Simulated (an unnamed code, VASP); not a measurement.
**Two plane-wave programs on CsI**

Contents of INCAR:

```
SYSTEM = CsI
PREC = Accurate ; ENCUT = 520
EDIFF = 1E-6 ; ISMEAR = 0
SIGMA = 0.05 ; LREAL = .FALSE.
LASPH = .TRUE. ; NELM = 80
ALGO = Normal ; ISIF = 2
LWAVE = .FALSE. ; LCHARG = .TRUE.
GGA = PS ; LELF = .TRUE.
LVHAR = .TRUE. ; NBANDS = 15
```

Contents of KPOINTS:

```
regular mesh
0
G
  6 6 6
  0 0 0
```

POSCAR

```
CsI
1.0
    4.2974292331      0.0000000000      0.0000000000
    0.0000000000      4.2974292331      0.0000000000
    0.0000000000      0.0000000000      5.1569150797
Cs I
1 1
Direct
    0.0000000000      0.0000000000      0.0000000000
    0.5000000000      0.5000000000      0.5000000000
```

Input for the unnamed code:

```yaml
crystal:
  lattice:
    - [4.2974292331, 0.0, 0.0]
    - [0.0, 4.2974292331, 0.0]
    - [0.0, 0.0, 5.1569150797]
  atoms:
    - { symbol: Cs, position: [0.0, 0.0, 0.0] }
    - { symbol: I, position: [0.5, 0.5, 0.5] }
basis:
  ecutwfc: 420
kpoints:
  mp_grid: { grid: [6, 6, 6] }
hamiltonian:
  xc: pbesol
scf:
  occupations: { method: gaussian, width: 0.05 }
output:
  forces: true
  stress: true
  eigenvalues: true
```

Alike in both runs: task single point; functional PBEsol; k mesh 6 × 6 × 6; occupations gaussian, width 0.05 eV; no spin polarisation.

```csv
,VASP,unnamed code
version,VASP 6.6.1,unnamed code
potentials or method,"VASP PAW PBE potentials, release 64 (Cs_sv, I)","scalar-relativistic, plane waves, PAW"
plane-wave cutoff (eV),520,420
valence electrons in the cell,16,26
```

|  | VASP | unnamed code | unnamed code less VASP |
| --- | --- | --- | --- |
| gap on the k mesh at the Fermi level (eV) | 2.82 | 2.84 | +0.016 |
| least direct gap on the mesh (eV) | 2.96 | 2.97 | +0.013 |
| pressure (GPa) | -0.5 | -0.5 | -0.04 |
| largest component of the traceless stress (GPa) | 2.25 | 2.25 | 0.000 |

With one functional, cell and mesh, what is left measures potentials, basis and numerics. The two sets of potentials don't hold the same shells in valence.

Caveats: the PAW data sets were made with another functional, which shifts forces and pressure a little (VASP); spin-orbit coupling is left out, which moves the levels of the heavy elements. As with any semilocal functional, this PBEsol gap is likely too small. A k mesh can miss the band edges.
